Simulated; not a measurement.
All numbers below come from DFT PBE, scalar-relativistic, plane waves, PAW. All cells share a 420 eV cutoff and Γ-centred k meshes spaced at most about 0.3 Å⁻¹ (2π included). No spin polarisation.

Each guess is relaxed in cell and atoms at zero pressure, on a coarse mesh first where it starts far from rest and then on a converged one. The steps can't lower the symmetry of the start, but it can rise. Energies are static (0 K, no zero-point motion).

This guess for NaH isn't its lowest structure:

Space group R-3m:H (No. 166). a = 2.948 Å, b = 2.948 Å, c = 22.707 Å, α = 90.00°, β = 90.00°, γ = 120.00°
```tsv
atom	site	symmetry	x	y	z
Na	3b	-3m	0.6667	0.3333	0.8333
Na	6c	3m	0.6667	0.3333	0.9520
H	3a	-3m	0.0000	0.0000	0.0000
H	6c	3m	0.0000	0.0000	0.7766
```

Problem. What does it relax into?

Solution. R-3m at 9.5 Å³/atom → R-3m at 14.2 Å³/atom. Conventional cell: a = 3.366 Å, c = 26.082 Å. Around Na on a site of symmetry -3m lie 6 H at 2.44 Å; Na on a site of symmetry 3m has 6 H at 2.40–2.44 Å; around H on a site of symmetry -3m lie 6 Na at 2.40 Å; around H on a site of symmetry 3m lie 6 Na at 2.44 Å.

```
CELL_PARAMETERS angstrom
1.68302 0.97169 8.69413
-1.68302 0.97169 8.69413
0.00000 -1.94338 8.69413
ATOMIC_POSITIONS crystal
Na 0.50000 0.50000 0.50000
Na 0.61289 0.61289 0.61289
Na 0.38711 0.38711 0.38711
H 0.00000 0.00000 0.00000
H 0.77685 0.77685 0.77685
H 0.22315 0.22315 0.22315
```

Problem. Compare it with the lowest NaH structure at this level.

Solution. It lies 30 meV/atom above the lowest of the 12 forms computed, a structure that the Crystallography Open Database (COD) lists, of the rock salt type. Space group Fm-3m (No. 225), cubic, a = 4.832 Å. Around Na lie 6 H at 2.42 Å; H has 6 Na at 2.42 Å. That form has 14.1 Å³/atom and a gap of 3.76 eV on its mesh; the guess's end has 3.46 eV. Counting H atoms around Na (those within 1.25 times the shortest such distance or 1.15 times the sum of covalent radii), the guess's end and the lowest form both have Na 6. Shaken at random and relaxed again, the guess's end came back.

Kohn–Sham gaps at this level usually fall short of measured ones. With hydrogen, zero-point motion can shift such differences by 10 meV/atom or more. Some types were kept out of the candidates beforehand, so the set may lack a known form.
